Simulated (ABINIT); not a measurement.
The system is CuNiAu.

```xyz
3
Lattice="2.7458 0.0000 0.0000 -1.3729 2.3780 0.0000 0.0000 0.0000 6.3410" Properties=species:S:1:pos:R:3 pbc="T T T"
Au    0.0000    1.5853    6.3274
Cu    0.0000    0.0000    2.2252
Ni    1.3729    0.7927    4.1294
```

The cell comes from a database or a generator and needn't be the stable form of this composition.

Base run:

| Quantity | Value |
| --- | --- |
| Program | ABINIT 10.8.3 (patched build) |
| Functional | PBE |
| Potentials or basis | PseudoDojo NC SR PBE v0.4.1 standard |
| Cutoff | 1252 eV |
| k mesh | 8 × 8 × 3 |
| Occupations | fermi-dirac, width 0.05 eV |
| Spin | collinear spin, ferromagnetic start |
| Starting moments | [0.0, 0.6, 1.0] μB |

Its results: pressure 0.5 GPa; net moment 0.19 μB per cell; site moments Au -0.01; Cu -0.00; Ni +0.22 μB; largest force 0.011 eV/Å.

Question: The run is repeated on the same cell with these changes: k mesh from 8 × 8 × 3 to 12 × 12 × 4, shifted; occupations from fermi-dirac, width 0.05 eV to cold (ABINIT), width 0.1 eV. What comes out?

Answer: Pressure 0.7 GPa; net moment 0.31 μB per cell; site moments Au -0.01; Cu -0.00; Ni +0.36 μB; largest force 0.023 eV/Å.

Caveats: small starting moments can end in a higher magnetic state in this program.

Of two timed runs behind this (inputs of 3 atoms), the shorter needed 2.6 min of wall time and the longer 9.9 min, on 4 MPI ranks of Arm Neoverse V2. For example: PBE single point, 2.6 min. The hosts were shared with other jobs.
